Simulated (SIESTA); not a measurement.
Slab: CrTe2, a slab with vacuum.

```
Te Cr
1.0
     3.86326    0.00000    0.00000
    -1.93163    3.34568    0.00000
     0.00000    0.00000   24.27299
Te Cr
4 2
Cartesian
  0.0000 2.2305 7.5000
  1.9316 1.1152 10.5734
  0.0000 2.2305 13.6996
  1.9316 1.1152 16.7730
  0.0000 0.0000 9.0367
  0.0000 0.0000 15.2363
```

Base run:

* Program: SIESTA 5.4.2
* Functional: PBE
* Potentials or basis: PseudoDojo 0.4 standard (PBE files)
* Basis: DZP (energy shift 0.003 Ry; two zetas on semicore shells)
* Grid cutoff: 800 Ry
* Energy shift: 0.003 Ry
* k mesh: 8 × 8 × 1
* Occupations: fermi-dirac, width 0.05 eV
* Spin: collinear spin, ferromagnetic start
* Starting moments: [0.0, 3.0, 0.0, 0.0, 3.0, 0.0] μB

Its results: band gap on the k mesh none (metal or under the smearing width); net moment 5.06 μB per cell; site moments Te -0.40; Cr +3.33 μB; largest force 0.301 eV/Å.

Q: The run is repeated on the same cell with these changes: hubbard terms from none to Cr d U = 8 eV. What comes out?

A: Band gap on the k mesh none (metal or under the smearing width); net moment 5.88 μB per cell; site moments Te -0.88, -0.84; Cr +4.66 μB; largest force 1.345 eV/Å.

Caveats: the basis of atomic orbitals isn't converged, which shifts pressures, moduli and gaps; only a ferromagnetic start was run, and an antiferromagnetic order may lie lower in energy; the U is typed as a test and isn't derived for this compound (some runs).

Of two timed runs behind this (inputs of 6 atoms), the shorter took 4 min of wall time and the longer 10 min, on one thread of Arm Neoverse V2. Launch command: `siesta < CrTe2.fdf > CrTe2.out 2>&1`. The hosts were shared with other jobs, which can slow a run.
